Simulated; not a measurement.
Input and command of a calculation (plane waves; scalar-relativistic PAW potentials unless the input names others):

```yaml
crystal:
  lattice:
    - [0.0, 2.3885, 2.3885]
    - [2.3885, 0.0, 2.3885]
    - [2.3885, 2.3885, 0.0]
  atoms:
    - { symbol: B, position: [0.0, 0.0, 0.0] }
    - { symbol: As, position: [0.7081327193, 0.7081327193, 0.7622626426] }
basis:
  ecutwfc: 420
kpoints:
  mp_grid: { grid: [10, 10, 10] }
hamiltonian:
  xc: pbe
scf:
  occupations: { method: gaussian, width: 0.05 }
  max_iter: 1
output:
  forces: true
  eigenvalues: true
  stress: true
```

```bash
dft run input.yaml --threads 1 --pin off --max-ram 2560MiB --backend cpu --events-out ev --progress --plain --runs-dir out
```

Abridged log:
```
Basis set: ecut = 420 eV, 531 PW (Γ), exchange–correlation on 48×48×48 points (8 copies of the dense FFT grid, shifted against one another)
Bands: 13, of which v1, the nominal top of the filled ones, is band 9 counted from 1 (8 counted from 0)
Symmetry: 2 space group operations
k-points: 282 of 1000 (time reversal used)
SCF iter   1: F=—  HF=-5011.738764 eV  |F-HF|=—  |Δ(HF+E_count)|=         —  Δρ=1.40e-3  dr2=3.41e-4  ethr=1.77e-3  ⟨swp⟩=3.2  Hψ=39803  notcnv=0
```

Problem. What should be changed?

Solution. The fault is too few SCF iterations (scf.max_iter: not typed → 1, the first being the value of the sound run). Setting it back cures it. The log, from which this was withheld above, says: «Error: did not converge after 1 iterations: dr2 = 3.41e-4 (threshold 1.00e-7), under the density mixer `msr1`, which `scf.mixing.algorithm: auto` chose by the deck's other keys (type `scf.mixing.algorithm: msr1` to keep it); raise `scf.max_iter`, which need not help a stalled SCF, or adjust the mixing (`scf.mixing`) or, under a smearing, its width (`scf.occupations.width` …» The run stopped without converging. A reference run from the same start on usual settings converged with pressure 5.47 GPa, largest force 2.991 eV/Å, no gap on the mesh.

Time: 8.8 s on 1 thread of AMD EPYC (Zen 3), with other jobs on the host, peak memory 0.38 GiB.